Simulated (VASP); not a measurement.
Crystal: TiPbO3.

```
Pb Ti O
1.0
     3.96905    0.00000    0.00000
     0.00000    3.96905    0.00000
     0.00000    0.00000    3.96905
Pb Ti O
1 1 3
Direct
  0.00000 0.00000 0.00000
  0.50000 0.50000 0.50000
  0.00000 0.50000 0.50000
  0.50000 0.50000 0.00000
  0.50000 0.00000 0.50000
```

Measurements of this composition are mostly on another form, of space group No. 99.

| Property | Result |
| --- | --- |
| Program | VASP 6.6.1 |
| Task | relaxation of cell and atoms |
| Functional | BLYP |
| Potentials or basis | VASP PAW PBE potentials, release 64 (Pb_d, Ti_sv, O) |
| Cutoff | 600 eV |
| k mesh | 7 × 7 × 7 |
| Occupations | fermi-dirac, width 0.05 eV |
| Spin | no spin polarisation |

At the start: pressure 5.6 GPa; volume 12.51 Å³/atom.

**Question.** How do energy, volume and symmetry change on relaxing?

**Answer.** Over 3 steps the energy falls by 7.0 meV/atom and the volume is 12.92 Å³/atom (+3.3 %); space group Pm-3m (No. 221, to 0.05 Å).

Step by step:
```csv
step,energy change (eV),largest force (eV/Å),pressure (GPa),volume (Å³)
1,0.0000,0.0000,5.57,62.53
2,-0.0067,0.0000,-4.50,66.54
3,-0.0348,0.0000,-0.06,64.60
```

Final structure:
```
CELL_PARAMETERS angstrom
4.01238 0.00000 0.00000
0.00000 4.01238 0.00000
0.00000 0.00000 4.01238
ATOMIC_POSITIONS crystal
Pb 0.00000 0.00000 0.00000
Ti 0.50000 0.50000 0.50000
O 0.00000 0.50000 0.50000
O 0.50000 0.50000 0.00000
O 0.50000 0.00000 0.50000
```

Caveat: the PAW data sets were made with another functional, which shifts forces and pressure a little.

The BLYP cell relaxation behind this (5 atoms in its input) took 1.9 min of wall time on one MPI rank of Intel Xeon Platinum 8488C (Sapphire Rapids). The command was `mpirun -np 1 vasp_std > vasp.out`. The host was shared with other jobs.
